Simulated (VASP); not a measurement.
# CdTe: molecular dynamics with the cell free or held by constraints

CdTe, F-43m (no. 216), 8 atoms in the cell. PBE, constrained or biased molecular dynamics; PAW potentials Te, Cd (PBE set).

| Held coordinates | Spread of the volume (Å³) | Time (s) |
|---|---|---|
| none | 1.73 | 199 |
| volume held, shape free | 0.00 | 182 |
| angles held, lengths free | 1.97 | 199 |
| lengths in step, angles held | 5.17 | 205 |

Limits: each run has its own random start, so only a spread that vanishes tells of a constraint; the run is only 0.12 ps long, so its averages are rough.

## Input of the first row

INCAR:
```
PREC = Normal ; EDIFF = 1E-5
LREAL = F ; ALGO = Normal
NELMIN = 4 ; ISYM = 0
LWAVE = F ; LCHARG = F
IBRION = 0 ; ISIF = 3
TEBEG = 500 ; POTIM = 2.0
RANDOM_SEED = 157181 0 0 ; ENCUT = 380
ISMEAR = 0 ; SIGMA = 0.05
MDALGO = 3 ; LANGEVIN_GAMMA = 10 10
LANGEVIN_GAMMA_L = 10 ; PMASS = 1000
NSW = 60
```

KPOINTS:
```
k-points
0
Gamma
  3 3 3
```

POSCAR:
```
CdTe
1.0
    6.4100000000      0.0000000000      0.0000000000
    0.0000000000      6.4100000000      0.0000000000
    0.0000000000      0.0000000000      6.4100000000
Te Cd
4 4
Direct
    0.2500000000      0.2500000000      0.2500000000
    0.2500000000      0.7500000000      0.7500000000
    0.7500000000      0.2500000000      0.7500000000
    0.7500000000      0.7500000000      0.2500000000
    0.0000000000      0.0000000000      0.0000000000
    0.0000000000      0.5000000000      0.5000000000
    0.5000000000      0.0000000000      0.5000000000
    0.5000000000      0.5000000000      0.0000000000
```

Commands:
```
cat potpaw_PBE.64/Te/POTCAR potpaw_PBE.64/Cd/POTCAR > POTCAR
mpirun -np 4 vasp_std > vasp.out
```

ICONST of row 4:
```
LA 1 2 0
LA 1 3 0
LA 2 3 0
LR 1 0
LR 2 0
LR 3 0
S 1.0 0.0 0.0 0.0 0.0 0.0 0
S 0.0 1.0 0.0 0.0 0.0 0.0 0
S 0.0 0.0 1.0 0.0 0.0 0.0 0
S 0 0 0 1 -1 0 0
S 0 0 0 1 0 -1 0
```

VASP 6.6.1 took 199 s on 4 cores (AMD EPYC 9R45 (Zen 5)), a shared host.
